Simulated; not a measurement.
# AlAs: the cost of one run

Program: an electronic-structure code. Level of theory: DFT LDA, scalar-relativistic, plane waves, PAW. These are calculated values, not measurements.

## (1) The structure to begin with

The structure is cubic, space group F-43m (No. 216). Conventional cell: a = 5.661 Å, b = 5.661 Å, c = 5.661 Å, α = 90.00°, β = 90.00°, γ = 90.00°. Al (site symmetry -43m) is surrounded by 4 As at 2.45 Å. As (site symmetry -43m) is surrounded by 4 Al at 2.45 Å.

As a file:

```
CELL_PARAMETERS angstrom
0.00000 2.83040 2.83040
2.83040 0.00000 2.83040
2.83040 2.83040 0.00000
ATOMIC_POSITIONS crystal
Al 0.00000 0.00000 0.00000
As 0.75000 0.75000 0.75000
```

Source of the structure: the Crystallography Open Database.

## (7) Setting up the map

The energy is mapped over two normal modes frozen in (zone-centre modes of the cell shown, which folds in the wave vector (0, 0, 1/2) of the primitive cell).

The axes are (1) amplitude of mode 4 (71 cm⁻¹), largest displacement: 5 values from −0.18 Å; (2) amplitude of mode 5 (71 cm⁻¹), largest displacement: 5 values from −0.18 Å.

Nothing else is relaxed (the cell and all other modes fixed). Energies count from the relaxed high-symmetry cell. Points are written as (first, second).

Displacement patterns for an amplitude of 1 (Å):

| atom | x1 | y1 | z1 | x2 | y2 | z2 |
| --- | --- | --- | --- | --- | --- | --- |
| Al1 | 0.757 | -0.170 | 0.587 | -0.241 | 0.776 | 0.535 |
| Al2 | -0.757 | 0.170 | -0.587 | 0.241 | -0.776 | -0.535 |
| As3 | 0.778 | -0.174 | 0.604 | -0.248 | 0.798 | 0.550 |
| As4 | -0.778 | 0.174 | -0.604 | 0.248 | -0.798 | -0.550 |

(The set-up runs are not shown.)

## (8) Point (0.00 Å, −0.18 Å)

input.yaml reads:

```yaml
crystal:
  lattice:
    - [0.0, -2.8145444902, -2.8145444902]
    - [-2.8145444902, 0.0, -2.8145444902]
    - [2.8145444902, 2.8145444902, -5.6290889804]
  atoms:
    - { symbol: Al, position: [0.0499052323, -0.0154978136, 1.441e-07] }
    - { symbol: Al, position: [0.4500947677, 0.5154978136, 0.4999998559] }
    - { symbol: As, position: [0.4262948513, 0.3590708037, 0.8749998885] }
    - { symbol: As, position: [0.8237051487, 0.8909291963, 0.3750001115] }
basis:
  ecutwfc: 420
kpoints:
  mp_grid: { grid: [9, 9, 8] }
hamiltonian:
  xc: lda
scf:
  occupations: { method: gaussian, width: 0.05 }
output:
  forces: true
  stress: true
  eigenvalues: true
```

Command:

```bash
dft run input.yaml --threads 1 --pin off --max-ram 2048MiB --backend cpu --events-out ev --progress --plain --runs-dir out
```

What time and memory should one allow on 1 thread of Intel Xeon Platinum 8259CL at 2.50GHz (Skylake/Cascade Lake), shared host?

About 44 s, with a peak of 0.77 GiB.
